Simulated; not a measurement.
Levels of theory for MgTe (P6_3/mmc)

All numbers come from a PAW code. No magnetic order and no zero-point or thermal motion.

MgTe (P6_3/mmc) from a database of computed structures, relaxed with r2SCAN. The symmetry is P6_3/mmc (No. 194, hexagonal); a = 4.210 Å, c = 6.861 Å in the conventional setting, 26.33 Å³ an atom. Mg is surrounded by 6 Te at 2.98 Å; Te is surrounded by 6 Mg at 2.98 Å.

Relaxed lattice by functional, symmetry kept:
```
functional  k mesh  a (Å)  c (Å)  volume (Å³/atom)
       PBE   6×6×4  4.234  6.878             26.70
    r2SCAN   6×6×4  4.210  6.861             26.33
    PBEsol   6×6×4  4.183  6.808             25.80
```

Band edges at fixed r2SCAN geometry:

| level | k mesh | gap (eV) | kind | edges | least direct gap (eV) |
| --- | --- | --- | --- | --- | --- |
| LDA | 12×12×4 | 0.76 | indirect | Γ → K | 1.70 |
| PBE | 12×12×4 | 0.85 | indirect | Γ → K | 1.89 |
| PBE+SOC | 12×12×4 | 0.61 | indirect | Γ → K | 1.65 |
| r2SCAN | 12×12×4 | 1.40 | indirect | Γ → K | 2.72 |
| HSE06 | 6×6×4 | 1.50 | indirect | Γ → K | 2.72 |
| PBE0 | 6×6×4 | 2.15 | indirect | Γ → K | 3.35 |
| G0W0@PBE (314 empty bands, 120 eV, 6×6×2) | 6×6×2 | 1.61 | – | Γ → K (mesh) | – |

PBE, PBE+SOC: smearing of 0.02 eV; the others have fixed occupations.
Wave cutoffs: 420 eV, 500 eV (r2SCAN).
The G0W0 gap is PBE's gap over the path plus the quasiparticle shift read on the mesh. The G0W0 figures hold for the stated bands, cutoff and mesh and aren't extrapolated.

With HSE06 the valence top lies at Γ and the conduction bottom at K, 1.50 eV higher; the smallest vertical gap, at Γ, is 2.72 eV. Spin-orbit coupling changes the PBE gap by -0.24 eV, to 0.61 eV.

Taking G0W0@PBE (314 empty bands, 120 eV, 6×6×2), 1.61 eV, as the yardstick (a computed one, not at the basis limit), HSE06 comes nearest, -0.11 eV off, at about 9 times r2SCAN's cost; G0W0 itself took about 18 times r2SCAN's cost. The others: r2SCAN -0.21, PBE0 +0.54, PBE -0.76, LDA -0.85 eV. The yardstick's own error is a tenth of an eV or more. r2SCAN covers 85 % of the step from PBE to HSE06, while HSE06 needs about 9 times r2SCAN's cost (on a coarser mesh). For gaps to 0.1 eV, spin-orbit coupling (up to 0.24 eV here) has to be included. Among these functionals the gap stays indirect.

r2SCAN (ground state on 6×6×4): ε∞: 7.56 along x and y, 7.63 along z. Born charges, averaged over directions: Mg +2.56, Te -2.56 e. PBE (ground state on 6×6×4): The electronic dielectric tensor ε∞ is 8.92 along x and y, 9.10 along z. Born charges, averaged over directions: Mg +2.62, Te -2.62 e.

Only the levels marked +SOC include spin-orbit coupling.

The meshes of the hybrids are coarse, so their gaps aren't converged to the digits shown.

Timing: 12 timed runs behind this (inputs of 4 atoms) took 4.5 s to 3.8 min of wall time each (median 24 s), on 2 threads of Arm Neoverse V2. Of these: LDA single point, 4.5 s; PBE relaxation, 5.1 s; PBE band structure, 7.5 s; r2SCAN single point, 12 s; PBE0 single point, 1.9 min; HSE06 single point, 1.9 min. Launch command: `dft run input.yaml --threads 2 --pin off --max-ram 2211MiB --backend cpu --events-out ev --progress --plain --runs-dir out`. The times give a sense of scale, and aren't a controlled comparison. The hosts were shared, and the program was a development build.
